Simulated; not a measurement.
## Calculated electric field gradients for MgH12SO9

The cell is a measured structure from the Crystallography Open Database (COD), its atoms then relaxed with PBE in this cell.

```
Mg H S O
1.0
     4.40135    2.54112    3.01841
    -4.40135    2.54112    3.01841
     0.00000   -5.08224    3.01841
Mg H S O
1 12 1 9
Cartesian
  0.0000 0.0000 0.0232
  0.8177 2.6510 4.9347
  -2.7047 -0.6173 4.9347
  1.8870 -2.0337 4.9347
  0.5921 -1.3863 6.7920
  0.9045 1.2059 6.7920
  -1.4966 0.1804 6.7920
  -1.8057 -3.6576 4.4891
  4.0704 0.2650 4.4891
  -2.2647 3.3925 4.4891
  -0.4801 -2.7631 4.5257
  2.6329 0.9658 4.5257
  -2.1529 1.7973 4.5257
  0.0000 0.0000 4.4981
  1.0171 0.9844 5.1559
  -1.3611 0.3887 5.1559
  0.3439 -1.3731 5.1559
  0.8583 3.6306 4.7418
  -3.5734 -1.0720 4.7418
  2.7151 -2.5586 4.7418
  -0.8897 -3.5732 4.1270
  3.5394 1.0161 4.1270
  -2.6497 2.5572 4.1270
```

Sites (sets of like atoms) are named by element and the number of their first atom in this list.

Method: Kohn–Sham DFT, PBE, plane waves and PAW, scalar-relativistic, 420 eV cutoff, Γ-centred 4×4×4 k-points, Fermi–Dirac smearing 0.02 eV.

V_zz is the principal component of the electric field gradient with the largest magnitude, η = (V_xx − V_yy)/V_zz and C_Q = eQV_zz/h. Directions are in the Cartesian axes of the cell vectors above, for the atom listed; none is given where the gradient is under 0.02 or η is above 0.95.

**Question.** Which values are expected at the nuclei?

**Answer.** 

```tsv
site	first atom	first shell	V_zz (10²¹ V/m²)	η	direction of V_zz (x, y, z)
Mg	1	6 O at 2.06–2.14 Å	-0.010	0.00	–
H2	2	1 O at 1.00 Å; also 1 O at 1.69 Å	2.91	0.12	0.04 0.97 -0.23
H5	5	1 O at 1.01 Å; also 1 O at 1.65 Å	2.66	0.14	0.27 -0.09 0.96
H8	8	1 O at 0.99 Å; also 1 O at 1.79 Å	3.27	0.14	0.93 0.09 -0.37
H11	11	1 O at 0.99 Å; also 1 O at 1.73 Å	3.15	0.14	0.43 0.81 0.40
S	14	3 O at 1.56 Å	-21.0	0.00	0.00 0.00 1.00
O15	15	1 S at 1.56 Å; also 3 H at 1.65–1.73 Å	12.32	0.06	0.63 0.64 0.43
O18	18	2 H at 1.00–1.01 Å, 1 Mg at 2.14 Å; also 1 H at 1.79 Å	-11.41	0.77	0.97 -0.06 -0.25
O21	21	2 H at 0.99 Å, 1 Mg at 2.06 Å	-14.12	0.68	0.34 -0.53 0.77
```

An axis of threefold or higher order runs through Mg and S, so V_zz lies along it and η is zero. At H2, H5, H8 and H11 V_zz points along its bond to O (within 3°) in each case. At O15 V_zz points along its bond to S (within 2°). At O21 V_zz stands upright on the plane through its three neighbours (within 5°).

The lattice is static: at room temperature water may turn and average the couplings of its hydrogen.

Cost: the run behind this (23 atoms in its input) took 54 s on one thread of Intel Xeon 6975P-C (Granite Rapids). Launch command: `dft run input.yaml --threads 1 --pin off --max-ram 2560MiB --backend cpu --events-out ev --progress --plain --runs-dir out`. The host was shared, and the program was a development build.
